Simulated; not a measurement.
Input and command of a calculation (plane waves; scalar-relativistic PAW potentials unless the input names others):

```yaml
crystal:
  lattice:
    - [-0.3093632706, 2.7842694355, 2.7842694355]
    - [2.7842694355, -0.3093632706, 2.7842694355]
    - [2.7842694355, 2.7842694355, -0.3093632706]
  atoms:
    - { symbol: In, position: [0.0, 0.0, 0.0] }
    - { symbol: P, position: [0.75, 0.75, 0.75] }
basis:
  ecutwfc: 500
  ecutrho_ratio: 9
kpoints:
  mp_grid: { grid: [10, 10, 10] }
hamiltonian:
  xc: r2scan
scf:
  occupations: { method: gaussian, width: 0.05 }
  lower_state_search: light
output:
  forces: true
  eigenvalues: true
  stress: true
```

```bash
dft run input.yaml --threads 1 --pin off --max-ram 2560MiB --backend cpu --events-out ev --progress --plain --runs-dir out
```

Abridged log:
```
Basis set: ecut = 500 eV, 1253 PW (Γ), exchange–correlation on 180×180×180 points (64 copies of the dense FFT grid, shifted against one another)
Bands: 13, of which v1, the nominal top of the filled ones, is band 9 counted from 1 (8 counted from 0)
Symmetry: 6 space group operations
k-points: 116 of 1000 (time reversal used)
SCF iter   1: F=—  HF=-6371.239239 eV  |F-HF|=—  |Δ(HF+E_count)|=         —  Δρ=6.44e-3  dr2=1.44e-2  dr2_τ=1.35e-2  ethr=1.77e-3  ⟨swp⟩=6.1  Hψ=10081  notcnv=0
SCF iter   2: F=—  HF=-6371.249771 eV  |F-HF|=—  |Δ(HF+E_count)|=   1.05e-2  Δρ=2.01e-3  dr2=1.71e-3  dr2_τ=8.36e-5  ethr=7.99e-5  ⟨swp⟩=2.3  Hψ=4006  notcnv=0
SCF iter   3: F=—  HF=-6371.250003 eV  |F-HF|=—  |Δ(HF+E_count)|=   2.32e-4  Δρ=1.06e-3  dr2=3.15e-4  dr2_τ=1.05e-5  ethr=9.52e-6  ⟨swp⟩=2.5  Hψ=1995  notcnv=0
SCF iter   4: F=—  HF=-6371.250109 eV  |F-HF|=—  |Δ(HF+E_count)|=   1.06e-4  Δρ=1.20e-4  dr2=8.17e-6  dr2_τ=8.08e-7  ethr=1.75e-6  ⟨swp⟩=2.5  Hψ=2478  notcnv=0
SCF iter   5: F=—  HF=-6371.250107 eV  |F-HF|=—  |Δ(HF+E_count)|=   1.99e-6  Δρ=2.46e-5  dr2=1.56e-7  dr2_τ=1.89e-8  ethr=4.54e-8  ⟨swp⟩=2.8  Hψ=2885  notcnv=0
SCF iter   6: F=-6371.250107 eV  HF=-6371.250107 eV  |F-HF|=3.02e-9  |Δ(HF+E_count)|=   8.44e-8  Δρ=6.42e-6  dr2=1.68e-8  dr2_τ=1.26e-9  ethr=5.56e-10  ⟨swp⟩=7.1  Hψ=8129  notcnv=0
SCF 1 converged in 6 iterations: F = -6371.250107 eV  dr2 = 1.68e-8
SCF converged after 6 iterations
Free energy (F): -6371.250107 eV
Harris-Foulkes:  -6371.250107 eV  (|F-HF|=3.02e-9)
Internal energy: -6371.250107 eV  (E = F + TS)
E sigma→0 (E₀):  -6371.250107 eV
Fermi energy:    7.257672 eV
--- Forces (eV/Å), atoms counted from 1 ---
  atom   1  In     1.59635799     1.59635799     1.59635799
  atom   2  P     -1.59636282    -1.59636282    -1.59636282
--- Stress (GPa, compression-positive) ---
        5.210021      10.184738      10.184738
       10.184738       5.210021      10.184738
       10.184738      10.184738       5.210021
  P = ⅓ Tr σ = 5.2100 GPa (52.100 kbar)
```

Apart from outputs and empty bands, the input differs from a reference run on usual settings in basis.ecutrho_ratio: not typed → 9; scf.lower_state_search: not typed → "light". The reference, at the same geometry (not necessarily relaxed), gave pressure 5.21 GPa, largest force 2.765 eV/Å, gap on the mesh 0.77 eV. This run converged in 6 SCF iterations (reference: 6) with an energy at zero smearing 0.05 meV/atom below the reference's, pressure 5.21 GPa, largest force 2.765 eV/Å, gap on the mesh 0.77 eV.

It took 19 s on 1 thread of Intel(R) Xeon(R) Processor @ 2.70GHz, with other jobs on the host, peak memory 0.87 GiB.